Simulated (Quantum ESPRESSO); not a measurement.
# TiNi (Pm-3m) in Quantum ESPRESSO: notebook, part 2 of 2

Quantum ESPRESSO 7.5. Earlier steps stand in the parts before.

## 3. Phonons, PBE, collinear spin, ferromagnetic start

The input, pw.in:

```
&CONTROL
  calculation = 'scf'
  prefix = 'pwscf'
  outdir = './tmp'
  pseudo_dir = './pseudo'
  tprnfor = .true.
  tstress = .true.
  disk_io = 'low'
/
&SYSTEM
  ibrav = 0
  nat = 2
  ntyp = 2
  ecutwfc = 45
  ecutrho = 360
  nbnd = 25
  occupations = 'smearing'
  smearing = 'mv'
  degauss = 0.00999582
  nspin = 2
  starting_magnetization(1) = 0.0556
  starting_magnetization(2) = 0.0833
/
&ELECTRONS
  conv_thr = 4d-10
  electron_maxstep = 120
  mixing_beta = 0.3
/
ATOMIC_SPECIES
Ni    58.6934 ni_pbe_v1.4.uspp.F.UPF
Ti    47.8670 ti_pbe_v1.4.uspp.F.UPF
CELL_PARAMETERS angstrom
   2.9880661300    0.0000000000    0.0000000000
   0.0000000000    2.9880661300    0.0000000000
   0.0000000000    0.0000000000    2.9880661300
ATOMIC_POSITIONS crystal
Ni     0.0000000000    0.0000000000    0.0000000000
Ti     0.5000000000    0.5000000000    0.5000000000
K_POINTS automatic
9 9 9 0 0 0
```

The input, relax.in:

```
&CONTROL
  calculation = 'vc-relax'
  prefix = 'pwscf'
  outdir = './tmp'
  pseudo_dir = './pseudo'
  tprnfor = .true.
  tstress = .true.
  disk_io = 'low'
  nstep = 40
  forc_conv_thr = 0.0001
  etot_conv_thr = 1d-06
/
&SYSTEM
  ibrav = 0
  nat = 2
  ntyp = 2
  ecutwfc = 45
  ecutrho = 360
  nbnd = 25
  occupations = 'smearing'
  smearing = 'mv'
  degauss = 0.00999582
  nspin = 2
  starting_magnetization(1) = 0.0556
  starting_magnetization(2) = 0.0833
/
&ELECTRONS
  conv_thr = 4d-10
  electron_maxstep = 120
  mixing_beta = 0.3
/
&IONS
  ion_dynamics = 'bfgs'
/
&CELL
  cell_dynamics = 'bfgs'
  press = 0
  press_conv_thr = 0.2
/
ATOMIC_SPECIES
Ni    58.6934 ni_pbe_v1.4.uspp.F.UPF
Ti    47.8670 ti_pbe_v1.4.uspp.F.UPF
CELL_PARAMETERS angstrom
   2.9880661300    0.0000000000    0.0000000000
   0.0000000000    2.9880661300    0.0000000000
   0.0000000000    0.0000000000    2.9880661300
ATOMIC_POSITIONS crystal
Ni     0.0000000000    0.0000000000    0.0000000000
Ti     0.5000000000    0.5000000000    0.5000000000
K_POINTS automatic
9 9 9 0 0 0
```

The input, scf2.in:

```
&CONTROL
  calculation = 'scf'
  prefix = 'pwscf'
  outdir = './tmp'
  pseudo_dir = './pseudo'
  tprnfor = .true.
  tstress = .true.
  disk_io = 'low'
/
&SYSTEM
  ibrav = 0
  nat = 2
  ntyp = 2
  ecutwfc = 45
  ecutrho = 360
  nbnd = 25
  occupations = 'smearing'
  smearing = 'mv'
  degauss = 0.00999582
  nspin = 2
  starting_magnetization(1) = 0.0556
  starting_magnetization(2) = 0.0833
/
&ELECTRONS
  conv_thr = 1d-13
  electron_maxstep = 120
  mixing_beta = 0.3
  startingpot = 'file'
  startingwfc = 'file'
/
ATOMIC_SPECIES
Ni    58.6934 ni_pbe_v1.4.uspp.F.UPF
Ti    47.8670 ti_pbe_v1.4.uspp.F.UPF
CELL_PARAMETERS angstrom
   3.0086252921    0.0000000000    0.0000000000
   0.0000000000    3.0086252921    0.0000000000
   0.0000000000    0.0000000000    3.0086252921
ATOMIC_POSITIONS crystal
Ni     0.0000000000    0.0000000000    0.0000000000
Ti     0.5000000000    0.5000000000    0.5000000000
K_POINTS automatic
9 9 9 0 0 0
```

The input, ph.in:

```
phonons of TiNi
&INPUTPH
  prefix = 'pwscf'
  outdir = './tmp'
  tr2_ph = 1d-16
  fildyn = 'dyn'
  niter_ph = 60
  alpha_mix(1) = 0.4
/
0.0000000000 0.0000000000 0.0000000000
```

The input, dynmat.in:

```
&INPUT
  fildyn = 'dyn'
  asr = 'crystal'
  filout = 'dynmat.disp'
  fileig = 'dynmat.eig'
/
```

Potentials or basis: GBRV 1.5 PBE.

Started as:

```bash
$ OMP_NUM_THREADS=1 pw.x -in pw.in > pw.out
$ OMP_NUM_THREADS=1 pw.x -in relax.in > relax.out
$ OMP_NUM_THREADS=1 pw.x -in scf2.in > scf2.out
$ OMP_NUM_THREADS=1 ph.x -in ph.in > ph.out
$ OMP_NUM_THREADS=1 dynmat.x -in dynmat.in > dynmat.out
```

pw.out:

```text
This program is part of the open-source Quantum ESPRESSO suite
     for quantum simulation of materials; please cite
[... 9 lines left out ...]
     --------------------
     sticks:   dense  smooth     PW     G-vecs:    dense   smooth      PW
     Sum         917     457    145                20719     7249    1357

     Using Slab Decomposition

     bravais-lattice index     =            0
     lattice parameter (alat)  =       5.6466  a.u.
     unit-cell volume          =     180.0393 (a.u.)^3
     number of atoms/cell      =            2
     number of atomic types    =            2
     number of electrons       =        30.00
     number of Kohn-Sham states=           25
     kinetic-energy cutoff     =      45.0000  Ry
     charge density cutoff     =     360.0000  Ry
     scf convergence threshold =      4.0E-10
     mixing beta               =       0.3000
     number of iterations used =            8  plain     mixing
     Exchange-correlation=  SLA  PW   PBX  PBC
                           (   1   4   3   4   0   0   0)

     celldm(1)=   5.646627  celldm(2)=   0.000000  celldm(3)=   0.000000
     celldm(4)=   0.000000  celldm(5)=   0.000000  celldm(6)=   0.000000

     crystal axes: (cart. coord. in units of alat)
               a(1) = (   1.000000   0.000000   0.000000 )
               a(2) = (   0.000000   1.000000   0.000000 )
               a(3) = (   0.000000   0.000000   1.000000 )

     reciprocal axes: (cart. coord. in units 2 pi/alat)
               b(1) = (  1.000000  0.000000  0.000000 )
               b(2) = (  0.000000  1.000000  0.000000 )
[... 452 lines left out ...]

          k = 0.0000 0.0000 0.0000 (   925 PWs)   bands (ev):

   -87.2095 -47.5982 -47.5982 -47.5982 -40.7423 -16.8503 -16.8503 -16.8503
     8.5192  12.4715  12.4715  14.3853  14.3853  14.3853  16.8451  16.8451
    19.0022  19.0022  19.0022  25.0462  25.0462  25.0462  31.4951  31.4951
    34.9954
[... 234 lines left out ...]
   -87.2072 -47.6092 -47.6092 -47.6092 -40.6552 -17.0669 -17.0665 -17.0665
    13.4450  13.5417  13.5417  14.1443  14.1795  14.1795  15.2653  15.2653
    19.3702  19.3702  22.6877  23.1783  24.1903  24.1903  26.4638  26.4638
    27.0966

 ------ SPIN DOWN ----------

          k = 0.0000 0.0000 0.0000 (   925 PWs)   bands (ev):

   -87.2095 -47.5982 -47.5982 -47.5982 -40.7422 -16.8502 -16.8502 -16.8502
     8.5193  12.4715  12.4715  14.3853  14.3853  14.3853  16.8452  16.8452
    19.0023  19.0023  19.0023  25.0463  25.0463  25.0463  31.4952  31.4952
    34.9955
[... 234 lines left out ...]
   -87.2073 -47.6093 -47.6092 -47.6092 -40.6551 -17.0668 -17.0664 -17.0664
    13.4450  13.5417  13.5417  14.1444  14.1796  14.1796  15.2653  15.2653
    19.3704  19.3704  22.6877  23.1784  24.1904  24.1904  26.4639  26.4639
    27.0967

     the Fermi energy is    16.4141 ev

!    total energy              =    -462.58105370 Ry
     estimated scf accuracy    <          1.2E-10 Ry
     smearing contrib. (-TS)   =      -0.00065456 Ry
     internal energy E=F+TS    =    -462.58039914 Ry

     The total energy is F=E-TS. E is the sum of the following terms:
     one-electron contribution =    -255.99820396 Ry
     hartree contribution      =     143.54957027 Ry
     xc contribution           =     -53.61994171 Ry
     ewald contribution        =    -296.51182374 Ry

     total magnetization       =     0.00 Bohr mag/cell
     absolute magnetization    =     0.00 Bohr mag/cell

     convergence has been achieved in  29 iterations

     negative rho (up, down):  3.553E-04 3.553E-04

     Forces acting on atoms (cartesian axes, Ry/au):

     atom    1 type  1   force =     0.00000000    0.00000000    0.00000000
     atom    2 type  2   force =     0.00000000    0.00000000    0.00000000

     Total force =     0.000000     Total SCF correction =     0.000000

     Computing stress (Cartesian axis) and pressure

     negative rho (up, down):  3.553E-04 3.553E-04
          total   stress  (Ry/bohr**3)                   (kbar)     P=       35.30
   0.00023996   0.00000000   0.00000000           35.30        0.00        0.00
   0.00000000   0.00023996   0.00000000            0.00       35.30        0.00
   0.00000000   0.00000000   0.00023996            0.00        0.00       35.30

=------------------------------------------------------------------------------=
   JOB DONE.
=------------------------------------------------------------------------------=
```

relax.out:

```text
This program is part of the open-source Quantum ESPRESSO suite
     for quantum simulation of materials; please cite
[... 9 lines left out ...]
     --------------------
     sticks:   dense  smooth     PW     G-vecs:    dense   smooth      PW
     Sum         917     457    145                20719     7249    1357
[... 902 lines left out ...]
   0.00000625   0.00000000   0.00000000            0.92        0.00        0.00
   0.00000000   0.00000625   0.00000000            0.00        0.92        0.00
   0.00000000   0.00000000   0.00000625            0.00        0.00        0.92

=------------------------------------------------------------------------------=
   JOB DONE.
=------------------------------------------------------------------------------=
```

Results:

```
Free energy                                           : -6293.7425 eV
Relaxed volume                                        : 13.62 Å³/atom
Relaxed cell                                          : a = 3.009 Å, b = 3.009 Å, c = 3.009 Å, α = 90.00°, β = 90.00°, γ = 90.00°
Space group after relaxing (to 0.05 Å)                : Pm-3m (No. 221)
Pressure after relaxing                               : 0.1 GPa
Band gap on the k mesh                                : none (metal or under the smearing width)
Net moment                                            : 0.00 μB per cell
Absolute moment                                       : 0.00 μB per cell
Valence electrons inside the program's atomic spheres : Ni 16.98; Ti 10.00
Highest phonon frequency at Γ                         : 205 cm⁻¹
```

Step by step:
```tsv
step	energy change (eV)	largest force (eV/Å)	pressure (GPa)	volume (Å³)
1	0.0000	0.0000	3.53	26.68
2	-0.0059	0.0000	0.47	27.16
3	-0.0060	0.0000	-0.03	27.24
4	-0.0060	0.0000	0.00	27.23
```

Final structure:
```
Ni Ti
1.0
     3.00863    0.00000    0.00000
     0.00000    3.00863    0.00000
     0.00000    0.00000    3.00863
Ni Ti
1 1
Direct
  0.00000 0.00000 0.00000
  0.50000 0.50000 0.50000
```

Levels at points of the mesh, in eV from the Fermi level:
Spin up:
```tsv
k point	band 12	band 13	band 14	band 15	band 16	band 17	band 18	band 19
(0.00, 0.00, 0.00)	-1.98	-1.98	-1.98	0.42	0.42	2.52	2.52	2.52
```
Spin down:
| k point | band 12 | band 13 | band 14 | band 15 | band 16 | band 17 | band 18 | band 19 |
| --- | --- | --- | --- | --- | --- | --- | --- | --- |
| (0.00, 0.00, 0.00) | -1.98 | -1.98 | -1.98 | 0.42 | 0.42 | 2.52 | 2.52 | 2.52 |

Phonon frequencies in cm⁻¹ (negative: imaginary):
```csv
q point,frequencies
"(0.000, 0.000, 0.000)",2 2 2 205 205 205
```

Optical modes at Γ, degenerate ones joined:
| cm⁻¹ | components | symmetry | active in |
| --- | --- | --- | --- |
| 205 | 3 | T1u | IR |

Caveat: the mesh is thin for the phonons of a metal.
